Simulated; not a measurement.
Field gradients of Ti₆Sn₅ from run to run

Cell of run 1: a structure deposited in the COD, taken as it stands.

```cif
data_Ti6Sn5
_symmetry_space_group_name_H-M 'P6_3/mmc'
_symmetry_Int_Tables_number 194
_cell_length_a 9.2200
_cell_length_b 9.2200
_cell_length_c 5.6900
_cell_angle_alpha 90.000
_cell_angle_beta 90.000
_cell_angle_gamma 120.000
loop_
_atom_site_label
_atom_site_type_symbol
_atom_site_symmetry_multiplicity
_atom_site_Wyckoff_symbol
_atom_site_fract_x
_atom_site_fract_y
_atom_site_fract_z
Ti1 Ti 6 h 0.1650 0.3300 0.2500
Ti7 Ti 6 g 0.5000 0.0000 0.0000
Sn13 Sn 2 c 0.3333 0.6667 0.2500
Sn15 Sn 2 a 0.0000 0.0000 0.0000
Sn17 Sn 6 h 0.7950 0.5900 0.2500
```

One atom of each set is listed.

Relaxed positions (PBE, cell held):

Ti1 (0.1563, 0.3126, 0.2500)
Ti7 (0.5000, 0.0000, 0.0000)
Sn13 (0.3333, 0.6667, 0.2500)
Sn15 (0.0000, 0.0000, 0.0000)
Sn17 (0.7957, 0.5913, 0.2500)

All runs are DFT with the program (plane waves and PAW, scalar-relativistic unless spin–orbit coupling is named, Γ-centred meshes, Fermi–Dirac smearing where given) in this cell.

Run 1: PBE, atoms as given; 420 eV, 4×4×6 k-points, smearing 0.05 eV.
Run 2: PBE, atoms relaxed; 420 eV, 4×4×6 k-points, smearing 0.05 eV.
Run 3: r2SCAN, at the relaxed atoms; 500 eV, 4×4×6 k-points, smearing 0.05 eV.

```json
{"run": "1", "Ti7 V_zz (η)": "4.33 (0.04)", "Sn13 V_zz (η)": "26.8 (0.00)", "Sn15 V_zz (η)": "11.00 (0.00)", "Sn17 V_zz (η)": "26.6 (0.59)"}
{"run": "2", "Ti7 V_zz (η)": "4.58 (0.16)", "Sn13 V_zz (η)": "23.9 (0.00)", "Sn15 V_zz (η)": "13.71 (0.00)", "Sn17 V_zz (η)": "24.5 (0.74)"}
{"run": "3", "Ti7 V_zz (η)": "?", "Sn13 V_zz (η)": "?", "Sn15 V_zz (η)": "?", "Sn17 V_zz (η)": "?"}
```

V_zz in 10²¹ V/m²; 4 of the 5 sets of like atoms are followed.

(1) Estimate the row of run 3.

Answers

(1) Ti7: 4.62 (0.10); Sn13: 24.0 (0.00); Sn15: 14.17 (0.00); Sn17: 24.3 (0.73). It lies nearest to run 2, from whose tensors on these sites it differs by 0.45 at most (largest principal value of the difference, on Sn15). Taken one at a time, the positions of the atoms (as given or relaxed) move the tensors on these sites by up to 2.85 (largest principal value of the change, on Sn13), the functional (r2SCAN with its higher cutoff) by 0.45 (Sn15).

Without spin–orbit coupling (the program notes it for Sn) the gradients can shift by some per cent, and by up to a factor of two, as the program warns. With these PAW files V_zz is typically within 2 to 3 % of all-electron values, but misses above 10 % occur on Sn. In runs 1, 2, 3 there is no gap above 0.1 eV, so the gradients can move by 10 % or more with the k-mesh. In run 1 the atoms aren't at the calculated equilibrium (largest force 1.5 eV/Å).

Cost: 3 timed runs behind this (inputs of 22 atoms) took 34 to 81 s of wall time each, on one thread of AMD EPYC 9R45 (Zen 5). Launch command: `dft run input.yaml --threads 1 --pin off --max-ram 3072MiB --backend cpu --events-out ev --progress --plain --runs-dir out`. The hosts were shared with other jobs. The program was a development build.
